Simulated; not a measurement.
# Computed properties of Cu3SbSe4 (I-42m)

All numbers come from an electronic-structure code. (Simulation; no magnetic order is allowed.)

The cell is Cu3SbSe4 (started from an entry of an open crystallographic database); cell and atoms were relaxed with r2SCAN. The symmetry is I-42m (No. 121, tetragonal); conventional cell a = 5.661 Å, c = 11.296 Å, 22.63 Å³ an atom. Cu is surrounded by 4 Se at 2.41 Å; Cu is surrounded by 4 Se at 2.40 Å; Sb is surrounded by 4 Se at 2.60 Å; Se is surrounded by 3 Cu at 2.40–2.41 Å and 1 Sb at 2.60 Å.

```xyz
8
Lattice="-2.8306 2.8306 5.6479 2.8306 -2.8306 5.6479 2.8306 2.8306 -5.6479" Properties=species:S:1:pos:R:3 pbc="T T T"
Cu    0.0000    0.0000    5.6479
Cu    0.0000    2.8306    2.8240
Cu    2.8306    0.0000    2.8240
Sb    0.0000    0.0000    0.0000
Se    1.3296    1.3296    4.1401
Se    1.3296   -1.3296    7.1557
Se    1.5011    1.5011   -1.5078
Se   -1.3296    1.3296    7.1557
```

Relaxed lattice by functional, symmetry kept:

| functional | k mesh | a (Å) | c (Å) | volume (Å³/atom) |
| --- | --- | --- | --- | --- |
| PBE | 6×6×6 | 5.734 | 11.391 | 23.41 |
| r2SCAN | 6×6×6 | 5.661 | 11.296 | 22.63 |

On this one geometry the levels give:

| level | k mesh | gap (eV) | kind | edges | least direct gap (eV) |
| --- | --- | --- | --- | --- | --- |
| PBE | 6×6×6 | none (overlap 0.51) | – | – | – |
| PBE+SOC | 6×6×6 | none (overlap 0.52) | – | – | – |
| r2SCAN | 6×6×6 | none (overlap 0.43) | – | – | – |

All runs use a smearing of 0.02 eV.
Wave cutoffs: 420 eV, 500 eV (r2SCAN).
Points off the special ones are mesh points or PBE's searched band edges, reused at the other levels.

r2SCAN gives no gap: the lowest nominally empty band dips 0.43 eV below the top of the last filled one (its bottom at X, the top at Γ), so the cell is a metal or semimetal at this level. PBE+SOC gives no gap: the lowest nominally empty band dips 0.52 eV below the top of the last filled one (its bottom at X–P (0.40 of the way from X), the top at Γ), so the cell is a metal or semimetal at this level.

No level opens a gap, but no hybrid is among them, and semilocal functionals can close a real gap.

Only the levels marked +SOC include spin-orbit coupling.

Time and hardware: 5 timed runs behind this (inputs of 8 atoms) needed 30 s to 2.6 min of wall time each (median 39 s), on 2 threads of AMD EPYC 7R13 (Zen 3), plus one NVIDIA H100 GPU for one of the runs. For example: PBE band structure, 37 s on 2 threads; r2SCAN single point, 39 s on 2 threads; PBE relaxation, 90 s on 2 threads; r2SCAN relaxation, 2.6 min on 2 threads. Launch command of the longest: `dft run input.yaml --threads 2 --pin off --max-ram 20275MiB --backend cpu --events-out ev --progress --plain --runs-dir out`. This isn't a like-for-like benchmark. The hosts were shared with other jobs. The program was a development build.
